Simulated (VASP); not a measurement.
# Gap of MgO (Periclase), level by level

Aim: compute the gap of MgO (Periclase) from the cheapest level upwards and hold each value against experiment. The levels: LDA, PBEsol, PBE, r2SCAN, TB-mBJ, BLYP, TPSS, HSE06, HSEsol, B3LYP, PBE-EpsX and r2SCANh. LASPH is on for some levels and off for others; the table marks which. The start is a cell from a database of measured crystal structures.

Calculated with VASP 6.6.1; LDA; plane waves and PAW (Mg, O), in the first sound run; inputs show where later runs differ.

Experimental background.

For MgO, rocksalt (bulk crystal), “Electronic structure of alkaline earth and post-transition metal oxides” (2009, arxiv:0908.1581) quotes earlier work: band gap (literature experimental gap) 7.83 eV [Literature value based on experiment; other listed experimental values range from 7.7 to …].

The database entry behind the starting cell differs from later determinations by our own check (about 0.1 % long), so it need not match the best structure at ambient conditions.

### Step 1. Starting point

Symmetry: Fm-3m, No. 225, cubic system. The conventional cell has a = 4.217 Å, b = 4.217 Å, c = 4.217 Å, α = 90.00°, β = 90.00°, γ = 90.00°. Nearest to Mg lie 6 O at 2.11 Å. Nearest to O lie 6 Mg at 2.11 Å. Farther neighbours and most contacts between anions are not listed.

Coordinates:

```
Mg O
1.0
     0.00000    2.10850    2.10850
     2.10850    0.00000    2.10850
     2.10850    2.10850    0.00000
Mg O
1 1
Direct
  0.00000 0.00000 0.00000
  0.50000 0.50000 0.50000
```

### Step 2. Bands with LDA

Levels along the symmetry lines show where the bands peak and cross; KPOINTS_OPT computes them in the converged potential. LDA, the lowest rung, knows the local density alone.

File INCAR:

```
SYSTEM = MgO
PREC = Accurate
ENCUT = 520
EDIFF = 1E-06
NELM = 100
ISMEAR = 0
SIGMA = 0.02
LREAL = .FALSE.
ALGO = Normal
GGA = CA
NBANDS = 16
LORBIT = 11
LWAVE = .FALSE.
LCHARG = .FALSE.
KPAR = 4
```

File POSCAR:

```
MgO
1.0
    0.0000000000      2.1085000000      2.1085000000
    2.1085000000      0.0000000000      2.1085000000
    2.1085000000      2.1085000000      0.0000000000
Mg O
1 1
Direct
    0.0000000000      0.0000000000      0.0000000000
    0.5000000000      0.5000000000      0.5000000000
```

File KPOINTS:

```
Automatic mesh
0
Gamma
6 6 6
0 0 0
```

File KPOINTS_OPT:

```
Line mode
16
Line-mode
Reciprocal
  0.00000000   0.00000000   0.00000000 GAMMA
  0.50000000   0.00000000   0.50000000 X

  0.50000000   0.00000000   0.50000000 X
  0.50000000   0.25000000   0.75000000 W

  0.50000000   0.25000000   0.75000000 W
  0.37500000   0.37500000   0.75000000 K

  0.37500000   0.37500000   0.75000000 K
  0.00000000   0.00000000   0.00000000 GAMMA

  0.00000000   0.00000000   0.00000000 GAMMA
  0.50000000   0.50000000   0.50000000 L

  0.50000000   0.50000000   0.50000000 L
  0.62500000   0.25000000   0.62500000 U

  0.62500000   0.25000000   0.62500000 U
  0.50000000   0.25000000   0.75000000 W

  0.50000000   0.25000000   0.75000000 W
  0.50000000   0.50000000   0.50000000 L

  0.50000000   0.50000000   0.50000000 L
  0.37500000   0.37500000   0.75000000 K

  0.62500000   0.25000000   0.62500000 U
  0.50000000   0.00000000   0.50000000 X
```

Potentials, in the order of the species: Mg and O (PBE family, release 64).

The run is started by

```
mpirun -np 4 vasp_std
```

Numbers of over 12 decimals in the logs are rounded to 6 here.

Output:

```text
[banner, memory and clock lines left out]
running    4 mpi-ranks, on    1 nodes
 distrk:  each k-point on    1 cores,    4 groups
 distr:  one band on    1 cores,    1 groups

 POSCAR found type information on POSCAR MgO
 POSCAR found :  2 types and       2 ions
|                                                                             |
|               ----> ADVICE to this user running VASP <----                  |
|                                                                             |
|     You enforced a specific xc type in the INCAR file but a different       |
|     [... a line on the potential file left out ...]
|     I HOPE YOU KNOW WHAT YOU ARE DOING!                                     |
|                                                                             |

 LDA part: xc-table for (Slater(with rela. corr.)+CA(PZ))
 , standard interpolation
 POSCAR, INCAR and KPOINTS ok, starting setup
 FFT: planning ... GRIDC
 FFT: planning ... GRID_SOFT
 FFT: planning ... GRID
 WAVECAR not read
 entering main loop
       N       E                     dE             d eps       ncg     rms          rms(c)
DAV:   1     0.120056611814E+02    0.12006E+02   -0.42800E+03   592   0.440E+02
DAV:   2    -0.142431036839E+02   -0.26249E+02   -0.25652E+02   696   0.112E+02
DAV:   3    -0.147252687859E+02   -0.48217E+00   -0.48195E+00   600   0.117E+01
DAV:   4    -0.147262264854E+02   -0.95770E-03   -0.95769E-03   696   0.585E-01
DAV:   5    -0.147262291550E+02   -0.26696E-05   -0.26697E-05   576   0.282E-02    0.664E+00
DAV:   6    -0.133632502497E+02    0.13630E+01   -0.67411E+00   568   0.104E+01    0.216E+00
DAV:   7    -0.133298725543E+02    0.33378E-01   -0.66818E-02   568   0.156E+00    0.131E+00
DAV:   8    -0.133074052088E+02    0.22467E-01   -0.36749E-02   568   0.135E+00    0.329E-01
DAV:   9    -0.133064878011E+02    0.91741E-03   -0.11353E-03   632   0.189E-01    0.148E-01
DAV:  10    -0.133063092526E+02    0.17855E-03   -0.33455E-04   592   0.119E-01    0.965E-03
DAV:  11    -0.133063080543E+02    0.11984E-05   -0.11134E-05   640   0.156E-02    0.383E-03
DAV:  12    -0.133063079761E+02    0.78201E-07   -0.28390E-07   336   0.330E-03
   1 F= -.13306308E+02 E0= -.13306308E+02  d E =-.429578E-39
 Start KPOINTS_OPT (optional k-point list driver)
k-point batch [1-16\160]
       N       E                     dE             ncg
DAV:   1     0.194173485451E+03   -0.34065E+04      560
DAV:   2    -0.270486843297E+03   -0.46466E+03      688
DAV:   3    -0.281142616023E+03   -0.10656E+02      608
DAV:   4    -0.281163319609E+03   -0.20704E-01      688
DAV:   5    -0.281163381637E+03   -0.62028E-04      592
DAV:   6    -0.281163381876E+03   -0.23890E-06      640
[...]
k-point batch [145-160\160]
       N       E                     dE             ncg
DAV:   1     0.106120495382E+03   -0.59007E+04      544
DAV:   2    -0.352285332326E+03   -0.45841E+03      680
DAV:   3    -0.361643797219E+03   -0.93585E+01      680
DAV:   4    -0.361665609053E+03   -0.21812E-01      664
DAV:   5    -0.361665674248E+03   -0.65195E-04      672
DAV:   6    -0.361665674471E+03   -0.22260E-06      608
```

It took 16 s on 4 MPI ranks of AMD EPYC 7R43, shared host; peak memory 0.41 GiB.

Lines that name or quote the potential files are left out of all logs, and their timing lines are given in words.

OUTCAR, selected parts (step 2):

```text
ion  position               nearest neighbor table
   1  0.000  0.000  0.000-   2 2.11   2 2.11   2 2.11   2 2.11   2 2.11   2 2.11
   2  0.500  0.500  0.500-   1 2.11   1 2.11   1 2.11   1 2.11   1 2.11   1 2.11

  LATTYP: Found a face centered cubic cell.
 ALAT       =     4.2170000000

 Subroutine GETGRP returns: Found 48 space group operations
 (whereof 48 operations were pure point group operations)

The static configuration has the point symmetry O_h .

 Found     16 irreducible k-points:

   k-points           NKPTS =     16   k-points in BZ     NKDIM =     16   number of bands    NBANDS=     16

   dimension x,y,z NGX =    24 NGY =   24 NGZ =   24
   dimension x,y,z NGXF=    48 NGYF=   48 NGZF=   48

   ENCUT  =  520.0 eV  38.22 Ry    6.18 a.u.   5.54  5.54  5.54*2*pi/ulx,y,z

   NELECT =       8.0000    total number of electrons

 k-points in reciprocal lattice and weights: Automatic mesh
   0.00000000  0.00000000  0.00000000       0.005
   0.16666667  0.00000000  0.00000000       0.037
   0.33333333  0.00000000  0.00000000       0.037
   0.50000000  0.00000000  0.00000000       0.019
   0.16666667  0.16666667  0.00000000       0.028
   0.33333333  0.16666667  0.00000000       0.111
   0.50000000  0.16666667  0.00000000       0.111
  -0.33333333  0.16666667  0.00000000       0.111
  -0.16666667  0.16666667  0.00000000       0.056
[...]
-0.33333333  0.33333333  0.16666667       0.111
  -0.33333333  0.50000000  0.16666667       0.056

 average (electrostatic) potential at core
       1 -34.4825       2 -69.5282

 E-fermi :   2.9777

 k-point     1 :       0.0000    0.0000    0.0000
  band No.  band energies     occupation
      1     -14.1823      2.00000
      2       2.7967      2.00000
      3       2.7967      2.00000
      4       2.7967      2.00000
      5       7.4396      0.00000
      6      18.3080      0.00000
      7      18.3080      0.00000
      8      18.3080      0.00000
      9      22.3109      0.00000
    ...

 k-point     2 :       0.1667    0.0000    0.0000
  band No.  band energies     occupation
      1     -13.8885      2.00000
      2       1.2738      2.00000
      3       2.6197      2.00000
      4       2.6197      2.00000
      5       8.8455      0.00000
      6      16.0150      0.00000
      7      18.8762      0.00000
      8      18.8762      0.00000
      9      22.6637      0.00000
    ...

 k-point     3 :       0.3333    0.0000    0.0000
  band No.  band energies     occupation
      1     -13.2236      2.00000
      2      -0.9160      2.00000
      3       2.2891      2.00000
      4       2.2891      2.00000
      5      10.3153      0.00000
      6      14.8887      0.00000
      7      19.0669      0.00000
      8      19.0669      0.00000
      9      23.3524      0.00000
    ...

  Total       -0.7508022     -0.7508022     -0.7508022     -0.0000000      0.0000000     -0.0000000
  in kB      -64.1630975    -64.1630975    -64.1630975     -0.0000000      0.0000000     -0.0000000
  external PRESSURE =     -64.1630975 kB  Pullay stress =       0.0000000 kB

  energy-cutoff  :      520.00
  volume of cell :       18.75
      direct lattice vectors                 reciprocal lattice vectors
     0.000000000  2.108500000  2.108500000    -0.237135404  0.237135404  0.237135404
     2.108500000  0.000000000  2.108500000     0.237135404 -0.237135404  0.237135404
     2.108500000  2.108500000  0.000000000     0.237135404  0.237135404 -0.237135404

 POSITION                                       TOTAL-FORCE (eV/Angst)
 -----------------------------------------------------------------------------------
      0.00000      0.00000      0.00000         0.000000      0.000000      0.000000
      2.10850      2.10850      2.10850        -0.000000     -0.000000     -0.000000
 -----------------------------------------------------------------------------------
    total drift:                               -0.000000     -0.000000      0.000000

  FREE ENERGIE OF THE ION-ELECTRON SYSTEM (eV)
  ---------------------------------------------------
  free  energy   TOTEN  =       -13.3063079761 eV

  energy  without entropy=      -13.3063079761  energy(sigma->0) =      -13.30630798

 total charge
# of ion       s       p       d       tot
------------------------------------------
    1        0.152   0.183   0.082   0.416
    2        1.528   3.532   0.000   5.060
--------------------------------------------------
tot          1.680   3.715   0.082   5.477

[... 3 further parts left out ...]
```

The PAW data sets were made with PBE, though LDA sets exist; this is a small mismatch. At this level the cell is under a tension of 6.4 GPa, so at these settings it is away from equilibrium.

This step gave:

- SCF cycles: 12
- electrons: 8
- bands: 16
- irreducible k-points: 16
- symmetry operations: 48
- free energy (TOTEN): -13.31 eV
- Fermi energy: 2.978 eV
- pressure: -6.416 GPa
- metallic: no
- least gap on mesh and path: 4.643 eV
- least direct gap on mesh and path: 4.643 eV
- valence top at k: 0, 0, 0
- conduction bottom at k: 0, 0, 0
- least direct gap at k: 0, 0, 0

The electronic bands at the labelled points (eV, zero at the valence-band top; v1 is the highest filled band, c1 the lowest empty one):

```
          point     v3     v2     v1     c1     c2
              Γ   0.00   0.00   0.00   4.64  15.51
0.53 of the way  -2.84  -0.82  -0.82   8.20  10.66
              X  -4.14  -1.37  -1.37   8.89   9.70
0.53 of the way  -3.79  -1.99  -1.61   9.88  10.69
              W  -3.00  -3.00  -1.80  11.43  11.43
0.47 of the way  -3.38  -2.74  -1.51  10.52  11.66
              K  -3.54  -2.75  -1.16   9.87  11.50
0.53 of the way  -2.78  -1.05  -0.35   7.75  11.88
              Γ   0.00   0.00   0.00   4.64  15.51
0.53 of the way  -2.91  -0.38  -0.38   7.11  12.24
              L  -4.68  -0.66  -0.66   7.73  12.37
0.47 of the way  -4.26  -1.65  -0.84   8.95  12.11
              U  -3.54  -2.75  -1.16   9.87  11.50
0.47 of the way  -3.42  -2.74  -1.45  10.38  11.62
              W  -3.00  -3.00  -1.80  11.43  11.43
0.47 of the way  -3.98  -2.08  -1.05   9.67  11.93
              L  -4.68  -0.66  -0.66   7.73  12.37
0.53 of the way  -4.14  -1.88  -0.88   9.22  12.04
              K  -3.54  -2.75  -1.16   9.87  11.50
      jump to U  -3.54  -2.75  -1.16   9.87  11.50
0.47 of the way  -3.96  -1.88  -1.31   9.32  10.30
              X  -4.14  -1.37  -1.37   8.89   9.70
```

Of the projections kept (Mg, O), the largest for each band there; the rest of the weight can lie on other orbitals:

```
point      v3      v2      v1       c1       c2
    Γ  O 0.98  O 0.98  O 0.98   O 0.53  Mg 1.00
    X  O 0.84  O 0.93  O 0.93  Mg 1.00  Mg 0.90
    W  O 0.87  O 0.87  O 0.89   O 0.68   O 0.68
    K  O 0.85  O 0.86  O 0.94  Mg 0.69  Mg 0.66
    Γ  O 0.98  O 0.98  O 0.98   O 0.53  Mg 1.00
    L  O 0.78  O 0.96  O 0.96  Mg 0.61   O 0.72
```

The electronic bands as a text plot (rows in eV, shown from -4.7 to 9.5 only):

```
    9.2 |      ++++         +               +        +     +   ++
    8.6 |     +              +                        +   +
    8.0 |    +                           +++           +++
    7.4 |                     +        ++
    6.8 |   +                  +      +
    6.2 |  +                         +
    5.6 | +                     +   +
    5.0 |                        + +
    4.5 |+                        +
    3.9 |
    3.3 |
    2.7 |
    2.1 |
    1.5 |
    0.9 |
    0.3 |
   -0.3 |****                ***********
   -0.8 | *  **          **** * *   *   *******      *********
   -1.4 |  *   ******  **    *              *  *** ** *   *   ***
   -2.0 |   *      ****     *  *     *            *  *     *   *
   -2.6 |    *       ****  *  *       *      ***** **       ***
   -3.2 |     *      *** **  *                  ****         *
   -3.8 |      ** ***   *  **          *     ***    *       * **
   -4.4 |        *                      *****        *******    *
         Γ       X    W  K        Γ      L     U  W     L   K|U X
```

The gap is 4.64 eV, direct at Γ. The gap lies -3.19 eV from the measured 7.83 eV.

(Continued in part 2 of 7.)

[Lines on the potential files, build, host, timing and source positions are cut from VASP's logs without a mark.]

[Logs are printed without paths, hosts, clocks, repeated set-up lines and the standing remarks that a program may print on its own settings, such as how far it seeks lower states.]

[Hosts, paths, dates, database ids (printed as entryN), source tags and the programs' standing remarks are cut or masked in the printed files.]

[A measured line is paired with the nearest computed mode of its activity, which favours agreement.]

[In band tables of VASP the shares of atoms and orbitals are scaled to a sum of 1 inside the atoms' spheres.]
